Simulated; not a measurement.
# MnPt (P4/mmm): notebook

One crystal, MnPt, is run at these levels: PBE; tasks: single point.

All numbers are computed with an electronic-structure code; they aren't measurements. Logs are shortened: lines on timing, memory, paths and dates and some standing lists are left out, and cuts for length are marked.

## 1. The crystal as given

Symmetry: P4/mmm, No. 123, tetragonal system. The conventional cell has a = 2.830 Å, b = 2.830 Å, c = 3.660 Å, α = 90.00°, β = 90.00°, γ = 90.00°. Around Pt (site symmetry 4/mmm) lie 8 Mn at 2.71 Å and 4 Pt at 2.83 Å. Mn (site symmetry 4/mmm) is surrounded by 8 Pt at 2.71 Å and 4 Mn at 2.83 Å.

## 2. Single point, PBE, collinear spin, ferromagnetic start

input.yaml

```yaml
crystal:
  lattice:
    - [2.83, 0.0, 0.0]
    - [0.0, 2.83, 0.0]
    - [0.0, 0.0, 3.66]
  atoms:
    - { symbol: Pt, position: [0.5, 0.5, 0.5] }
    - { symbol: Mn, position: [0.0, 0.0, 0.0], spin: 4.0 }
hamiltonian:
  xc: pbe
  pseudopotentials: { kind: paw }
magnetization:
  spin_polarized: true
kpoints:
  mp_grid: { grid: [9, 9, 7] }
scf:
  occupations: { method: gaussian, width: 0.017 }
output:
  forces: true
  stress: true
  eigenvalues: true
```

Potentials or basis: built-in PAW.

The run is started by

```console
$ dft run input.yaml --threads 2 --pin off --max-ram 5632MiB --backend cpu --events-out ev --progress --plain --runs-dir out
```

Standard output:

```text
Warning: RAYON_NUM_THREADS=2 ignored (pool sized by the plan → 2); use --threads N
Engine: dft, aarch64-unknown-linux-gnu
Pseudopotentials: kind: paw
Pseudopotential: Pt, paw, valence charge 18, recommended cutoff 420 eV (normal), Pt.paw
Pseudopotential: Mn, paw, valence charge 15, recommended cutoff 420 eV (normal), Mn.paw
Functional definition: PBE
  parameter kappa = 0.804
  parameter beta = 0.06672455060314922
  exchange = pbe_x(kappa = kappa, mu = beta*pi^2/3)
  correlation = pbe_c(beta = beta)
Crystal: 2 atoms, lattice volume = 29.313 Å³
Basis set: ecut = 420 eV, 545 PW (Γ), exchange–correlation on 40×40×50 points (8 copies of the dense FFT grid, shifted against one another)
Bands: 23, of which v1, the nominal top of the filled ones, is band 17 counted from 1 (16 counted from 0)
Symmetry: 16 space group operations
Space group: P4/mmm (ITA 123), of the structure as read, at distance tolerance 3.1e-5 Å
Magnetic group: BNS 123.339 (UNI 999), of the structure as read, at distance tolerance 3.1e-5 Å
k-points: 60 of 567
Non-local potential: Pt, projectors of the file, l = 0: 3, l = 1: 2, l = 2: 2, l = 3: 1
Non-local potential: Mn, projectors of the file, l = 0: 3, l = 1: 2, l = 2: 3, l = 3: 1
PAW form: soft (Blöchl's): semilocal exchange-correlation on the pseudo side does not see the compensation charge
PAW one-centre angular grid: Pt, 590 points (default); XC on 64 Gauss nodes
PAW one-centre angular grid: Mn, 590 points (default); XC on 64 Gauss nodes
Initial density: superposition of atomic densities (chi_scale 0.1, normalization cell)
Starting moments: Σ|m| = 4 μB on 1 of 2 sites
Initial wavefunctions: pseudopotential atomic-orbital guess
Functional: x = pbe(κ = 0.804, μ = 0.2195149727645171), c = pbe(β = 0.06672455060314922)
SCF iter   1: F=—  HF=-16422.650695 eV  |F-HF|=—  |Δ(HF+E_count)|=         —  Δρ=6.48e-2 (↑4.39e-2 ↓6.48e-2)  dr2=4.27e0  dr2_m=9.56e-2  M=3.719 μB ∫|m|=3.771 μB  β_m=0.30  ethr=3.10e-3  ⟨swp⟩=4.8  Hψ=10313  notcnv=0
Mixer restart at iter 1: flushing history
preconditioner: auto → none  [metal: Δε(μ)=0.010 eV  Ē_g=8.886 eV  σ=0.017 eV  W_gap=0.33  n_scr=6 (ndim 8)  ℏωp=28.3 eV  f_vac=0.000  D(μ)=3.46/eV (n_scr^D=40)  sad-step TF]
SCF iter   2: F=—  HF=-16422.389193 eV  |F-HF|=—  |Δ(HF+E_count)|=   2.62e-1  Δρ=3.89e-2 (↑1.95e-2 ↓3.89e-2)  dr2=1.23e0  dr2_m=4.01e-2  M=3.964 μB ∫|m|=4.018 μB  β_m=0.45  ethr=3.10e-3  ⟨swp⟩=2.0  Hψ=4319  notcnv=0  defer=193
SCF iter   3: F=—  HF=-16422.425071 eV  |F-HF|=—  |Δ(HF+E_count)|=   3.59e-2  Δρ=1.36e-2 (↑1.36e-2 ↓1.12e-2)  dr2=2.17e-2  dr2_m=3.25e-2  M=4.171 μB ∫|m|=4.244 μB  β_m=0.64  ethr=3.10e-3  ⟨swp⟩=2.0  Hψ=4266  notcnv=0  defer=193
SCF iter   4: F=—  HF=-16422.450632 eV  |F-HF|=—  |Δ(HF+E_count)|=         —  Δρ=9.41e-3 (↑9.41e-3 ↓5.94e-3)  dr2=1.56e-2  dr2_m=1.24e-2  M=4.206 μB ∫|m|=4.292 μB  β_m=0.64  ethr=6.56e-5  ⟨swp⟩=2.2  Hψ=6065  notcnv=0  defer=177
Mixer restart at iter 4: flushing history
SCF iter   5: F=—  HF=-16422.462818 eV  |F-HF|=—  |Δ(HF+E_count)|=   1.22e-2  Δρ=8.56e-3 (↑8.56e-3 ↓2.70e-3)  dr2=3.60e-2  dr2_m=2.70e-3  M=4.140 μB ∫|m|=4.237 μB  β_m=0.49  ethr=4.72e-5  ⟨swp⟩=3.0  Hψ=5767  notcnv=0  defer=177
SCF iter   6: F=—  HF=-16422.454367 eV  |F-HF|=—  |Δ(HF+E_count)|=   8.45e-3  Δρ=2.96e-3 (↑2.96e-3 ↓1.98e-3)  dr2=2.02e-3  dr2_m=1.19e-3  M=4.182 μB ∫|m|=4.278 μB  β_m=0.53  ethr=4.72e-5  ⟨swp⟩=3.0  Hψ=5417  notcnv=0  defer=176
SCF iter   7: F=—  HF=-16422.455377 eV  |F-HF|=—  |Δ(HF+E_count)|=   1.01e-3  Δρ=7.81e-4 (↑4.67e-4 ↓7.81e-4)  dr2=1.64e-4  dr2_m=7.15e-5  M=4.167 μB ∫|m|=4.268 μB  β_m=0.76  ethr=6.12e-6  ⟨swp⟩=2.4  Hψ=4270  notcnv=0  defer=176
SCF iter   8: F=—  HF=-16422.455621 eV  |F-HF|=—  |Δ(HF+E_count)|=   2.44e-4  Δρ=4.20e-4 (↑4.20e-4 ↓2.14e-4)  dr2=1.21e-4  dr2_m=4.32e-6  M=4.159 μB ∫|m|=4.263 μB  β_m=0.64  ethr=4.97e-7  ⟨swp⟩=2.2  Hψ=4613  notcnv=0  defer=176
SCF iter   9: F=—  HF=-16422.455611 eV  |F-HF|=—  |Δ(HF+E_count)|=   9.39e-6  Δρ=3.81e-4 (↑3.81e-4 ↓1.59e-4)  dr2=1.44e-5  dr2_m=1.82e-5  M=4.152 μB ∫|m|=4.257 μB  β_m=0.60  ethr=3.68e-7  ⟨swp⟩=2.0  Hψ=4083  notcnv=0  defer=176
SCF iter  10: F=—  HF=-16422.455599 eV  |F-HF|=—  |Δ(HF+E_count)|=   1.26e-5  Δρ=3.84e-5 (↑3.84e-5 ↓2.29e-5)  dr2=9.40e-7  dr2_m=4.41e-8  M=4.152 μB ∫|m|=4.258 μB  β_m=0.67  ethr=4.38e-8  ⟨swp⟩=2.4  Hψ=4126  notcnv=0  defer=176
SCF iter  11: F=—  HF=-16422.455599 eV  |F-HF|=—  |Δ(HF+E_count)|=   5.19e-8  Δρ=2.10e-5 (↑2.10e-5 ↓1.10e-5)  dr2=3.50e-8  dr2_m=6.47e-8  M=4.152 μB ∫|m|=4.258 μB  β_m=0.76  ethr=2.85e-9  ⟨swp⟩=1.7  Hψ=3141  notcnv=0  defer=176
SCF iter  12: F=-16422.455599 eV  HF=-16422.455599 eV  |F-HF|=3.46e-10  |Δ(HF+E_count)|=   4.50e-9  Δρ=1.86e-6 (↑1.86e-6 ↓7.19e-7)  dr2=7.29e-10  dr2_m=3.36e-10  M=4.152 μB ∫|m|=4.258 μB  ethr=1.06e-10  ⟨swp⟩=5.7  Hψ=10233  notcnv=0
SCF 1 converged in 12 iterations: F = -16422.455599 eV  dr2 = 7.29e-10
SCF converged after 12 iterations
Magnetization: 4.1520 μB (18.5760 up, 14.4240 down)
Absolute magnetization: 4.2587 μB (∫|ρ↑−ρ↓|, with the PAW one-centre terms)
Spin contamination: 0.1042 ħ² per cell (⟨S²⟩ above its minimum at these occupations)
Per-site moments (μB) at R_I (Å): [(0.36394971023941475, 1.1185787683205417), (3.721905306910066, 1.1185787683205417)]
Free energy (F): -16422.455599 eV
Harris-Foulkes:  -16422.455599 eV  (|F-HF|=3.46e-10)
Internal energy: -16422.455246 eV  (E = F + TS)
E sigma→0 (E₀):  -16422.455423 eV
Entropy (-TS):   -0.000352 eV (-0.176 meV/atom)
Fermi energy:    19.422927 eV
--- Per-component energies (eV) ---
  E_band       = -370.097466
  E_kinetic    = 939.581009
  E_local      = -3342.962042  (includes V_loc(G=0)·N_el)
  E_nonlocal   = 446.623843
  E_hartree    = 1313.275845
  E_xc         = -375.017015
  E_vxc        = -447.706297  (∫ρ·V_xc dr)
  E_paw        = -10757.411325  (= ΣΔE_a)
  E_vpaw       = -592.184610  (= ΣTr[D̂ρ^β])
  E_aug_tail   = 0.000181  (compensation charges beyond the density's cutoff)
  E_ewald      = -4646.545741
  E_smearing   = -0.000352  (= −TS)
  E_closure    = 0.000000  (closes the sum)
  Σ components = -16422.455599   (vs F -16422.455599, Δ=0.00e0)
--- Forces (eV/Å), atoms counted from 1 ---
  atom   1  Pt     0.00000000     0.00000000     0.00000000
  atom   2  Mn    -0.00000000    -0.00000000     0.00000000
  max |Σ_I F_I| component: 1.72e-29 eV/Å
--- Stress (GPa, compression-positive) ---
        5.723056       0.000000       0.000000
        0.000000       5.723056       0.000000
        0.000000       0.000000       1.578914
  P = ⅓ Tr σ = 4.3417 GPa (43.417 kbar)
--- Band table (eV; the first three rows and the last of 120) ---
  k-point 0 ↑: bands = ["-79.0644", "-61.5900", "-33.3067", "-33.2269", "-33.2269", "-30.3000", "-30.3000", "-30.2755", "10.1297", "13.3876", "13.5595", "16.1530", "16.1530", "16.7962", "17.4387", "18.0838", "18.9912", "19.3337", "19.3337", "22.3414", "29.6939", "29.8772", "29.8772"]
  k-point 1 ↑: bands = ["-79.0643", "-61.5901", "-33.3065", "-33.2264", "-33.2264", "-30.3005", "-30.3005", "-30.2787", "10.3994", "13.5012", "13.6550", "16.2478", "16.2478", "16.6513", "17.5057", "17.9754", "18.9111", "19.0686", "19.0686", "21.1210", "30.4483", "30.4483", "31.2211"]
  k-point 2 ↑: bands = ["-79.0643", "-61.5900", "-33.3062", "-33.2252", "-33.2252", "-30.3018", "-30.3018", "-30.2860", "11.1419", "13.7581", "13.9081", "16.2888", "16.5305", "16.5305", "17.6842", "17.6934", "18.4387", "18.4387", "18.6941", "19.0040", "31.9672", "31.9672", "33.9630"]
  k-point 59 ↓: bands = ["-78.8114", "-57.4975", "-33.1116", "-33.1111", "-32.9871", "-26.3922", "-26.3920", "-26.3042", "14.1512", "14.9763", "15.0466", "17.2257", "18.4236", "18.5295", "18.7278", "20.0744", "21.5773", "22.3985", "25.3527", "27.0014", "27.0126", "28.1748", "28.8998"]
```

Run time: 4 s. Hardware: 2 threads of Arm Neoverse V1, shared host; peak memory 0.35 GiB.

What came out:

```yaml
Free_energy: -16422.4556 eV
Pressure: 4.3 GPa
Band_gap_on_the_k_mesh: none (metal or under the smearing width)
Net_moment: 4.15 μB per cell
Absolute_moment: 4.26 μB per cell
Site_moments: Pt +0.36; Mn +3.72 μB
```

Stress tensor (GPa, compression positive):
```
5.72 0.00 0.00
0.00 5.72 0.00
0.00 0.00 1.58
```

The run has no spin-orbit coupling, so splittings on Pt are missing.

## 3. Single point, PBE, collinear spin, ferromagnetic start

input.yaml, as its differences from that of step 2:

```diff
@@ -16,3 +16,3 @@
 scf:
-  occupations: { method: gaussian, width: 0.017 }
+  occupations: { method: gaussian, width: 0.018 }
 output:
```

Potentials or basis: built-in PAW.

The run is started by

```console
$ dft run input.yaml --threads 2 --pin off --max-ram 5632MiB --backend cpu --events-out ev --progress --plain --runs-dir out
```

Wall time 4 s (2 threads of Arm Neoverse V1, shared host); peak memory 0.35 GiB.

The run converged. Its results:

```yaml
Free_energy: -16422.4556 eV
Pressure: 4.4 GPa
Band_gap_on_the_k_mesh: none (metal or under the smearing width)
Net_moment: 4.15 μB per cell
Absolute_moment: 4.26 μB per cell
Site_moments: Pt +0.36; Mn +3.72 μB
```

Stress tensor (GPa, compression positive):
```
5.76 0.00 0.00
0.00 5.76 0.00
0.00 0.00 1.57
```

Levels at points of the mesh, in eV from the Fermi level:
Spin up:
```csv
k point,band 17,band 18,band 19,band 20,band 21,band 22
"(0.00, 0.00, 0.00)",-0.43,-0.09,-0.09,2.92,10.27,10.45
```
Spin down:
| k point | band 11 | band 12 | band 13 | band 14 | band 15 | band 16 | band 17 | band 18 |
| --- | --- | --- | --- | --- | --- | --- | --- | --- |
| (0.00, 0.00, 0.00) | -5.30 | -2.31 | -2.31 | -1.05 | 0.50 | 1.70 | 2.53 | 2.64 |

## 4. Single point, PBE, collinear spin, ferromagnetic start

input.yaml, as its differences from that of step 3:

```diff
@@ -16,3 +16,3 @@
 scf:
-  occupations: { method: gaussian, width: 0.018 }
+  occupations: { method: gaussian, width: 0.019 }
 output:
```

The run is started by

```console
$ dft run input.yaml --threads 2 --pin off --max-ram 5632MiB --backend cpu --events-out ev --progress --plain --runs-dir out
```

Wall time 4 s (2 threads of Arm Neoverse V1, shared host); peak memory 0.36 GiB.

Results (log left out):

```yaml
Free_energy: -16422.4556 eV
Pressure: 4.4 GPa
Band_gap_on_the_k_mesh: none (metal or under the smearing width)
Net_moment: 4.16 μB per cell
Absolute_moment: 4.26 μB per cell
Site_moments: Pt +0.36; Mn +3.72 μB
```

Stress tensor (GPa, compression positive):
```
5.79 0.00 0.00
0.00 5.79 0.00
0.00 0.00 1.56
```

Levels at points of the mesh, in eV from the Fermi level:
Spin up:
| k point | band 15 | band 16 | band 17 | band 18 | band 19 | band 20 | band 21 | band 22 | band 23 |
| --- | --- | --- | --- | --- | --- | --- | --- | --- | --- |
| (0.00, 0.00, 0.00) | -1.98 | -1.34 | -0.43 | -0.09 | -0.09 | 2.92 | 10.27 | 10.45 | 10.45 |
Spin down:
| k point | band 12 | band 13 | band 14 | band 15 | band 16 | band 17 |
| --- | --- | --- | --- | --- | --- | --- |
| (0.00, 0.00, 0.00) | -2.31 | -2.31 | -1.05 | 0.50 | 1.70 | 2.53 |

## 5. Single point, PBE, collinear spin, ferromagnetic start

input.yaml, as its differences from that of step 4:

```diff
@@ -16,3 +16,3 @@
 scf:
-  occupations: { method: gaussian, width: 0.019 }
+  occupations: { method: gaussian, width: 0.02 }
 output:
@@ -21 +21,5 @@
   eigenvalues: true
+  write_density: true
+  write_potential: true
+  elf: true
+  volumetric_format: npy
```

The run is started by

```console
$ dft run input.yaml --threads 2 --pin off --max-ram 5632MiB --backend cpu --events-out ev --progress --plain --runs-dir out
```

Wall time 4.7 s (2 threads of Arm Neoverse V1, shared host); peak memory 0.36 GiB.

The run converged. Its results:

```
Free energy            : -16422.4557 eV
Pressure               : 4.4 GPa
Band gap on the k mesh : none (metal or under the smearing width)
Net moment             : 4.16 μB per cell
Absolute moment        : 4.26 μB per cell
Site moments           : Pt +0.36; Mn +3.73 μB
```

Stress tensor (GPa, compression positive):
```
5.82 0.00 0.00
0.00 5.82 0.00
0.00 0.00 1.55
```

Levels at points of the mesh, in eV from the Fermi level:
Spin up:
```csv
k point,band 15,band 16,band 17,band 18,band 19,band 20,band 21,band 22,band 23
"(0.00, 0.00, 0.00)",-1.98,-1.34,-0.43,-0.09,-0.09,2.92,10.27,10.45,10.45
```
Spin down:
```csv
k point,band 12,band 13,band 14,band 15,band 16,band 17
"(0.00, 0.00, 0.00)",-2.31,-2.31,-1.05,0.50,1.70,2.53
```

The run has no spin-orbit coupling, so splittings on Pt are missing.

## 6. Single point, PBE, collinear spin, ferromagnetic start

input.yaml, as its differences from that of step 5:

```diff
@@ -16,3 +16,3 @@
 scf:
-  occupations: { method: gaussian, width: 0.02 }
+  occupations: { method: gaussian, width: 0.021 }
 output:
@@ -21,5 +21 @@
   eigenvalues: true
-  write_density: true
-  write_potential: true
-  elf: true
-  volumetric_format: npy
```

Potentials or basis: built-in PAW.

The run is started by

```console
$ dft run input.yaml --threads 2 --pin off --max-ram 5632MiB --backend cpu --events-out ev --progress --plain --runs-dir out
```

Wall time 4.2 s (2 threads of Arm Neoverse V1, shared host); peak memory 0.35 GiB.

It converged, with:

| Item | Value |
| --- | --- |
| Free energy | -16422.4557 eV |
| Pressure | 4.4 GPa |
| Band gap on the k mesh | none (metal or under the smearing width) |
| Net moment | 4.16 μB per cell |
| Absolute moment | 4.26 μB per cell |
| Site moments | Pt +0.37; Mn +3.73 μB |

Stress tensor (GPa, compression positive):
```
5.84 0.00 0.00
0.00 5.84 0.00
0.00 0.00 1.55
```

Levels at points of the mesh, in eV from the Fermi level:
Spin up:
| k point | band 17 | band 18 | band 19 | band 20 | band 21 | band 22 |
| --- | --- | --- | --- | --- | --- | --- |
| (0.00, 0.00, 0.00) | -0.43 | -0.09 | -0.09 | 2.92 | 10.27 | 10.45 |
Spin down:
| k point | band 10 | band 11 | band 12 | band 13 | band 14 | band 15 | band 16 | band 17 | band 18 | band 19 |
| --- | --- | --- | --- | --- | --- | --- | --- | --- | --- | --- |
| (0.00, 0.00, 0.00) | -5.33 | -5.30 | -2.31 | -2.31 | -1.05 | 0.50 | 1.70 | 2.53 | 2.64 | 2.64 |

Spin-orbit coupling is left out, which matters for the levels of Pt.

## 7. The runs side by side

| smearing | gap on the mesh (eV) | pressure (GPa) | moment (μB) |
| --- | --- | --- | --- |
| gaussian 0.017 eV | none | 4.3 | 4.15 |
| gaussian 0.018 eV | none | 4.4 | 4.15 |
| gaussian 0.019 eV | none | 4.4 | 4.16 |
| gaussian 0.02 eV | none | 4.4 | 4.16 |
| gaussian 0.021 eV | none | 4.4 | 4.16 |

Alike in all rows: task single point; level PBE; potentials or basis built-in PAW; spin collinear, ferromagnetic start; cell as given; k mesh 9 × 9 × 7; cutoff (eV) 420.

Every run on the cell as given and a fine mesh finds a metal.

Absolute energies hang on the potentials; compare differences alone.
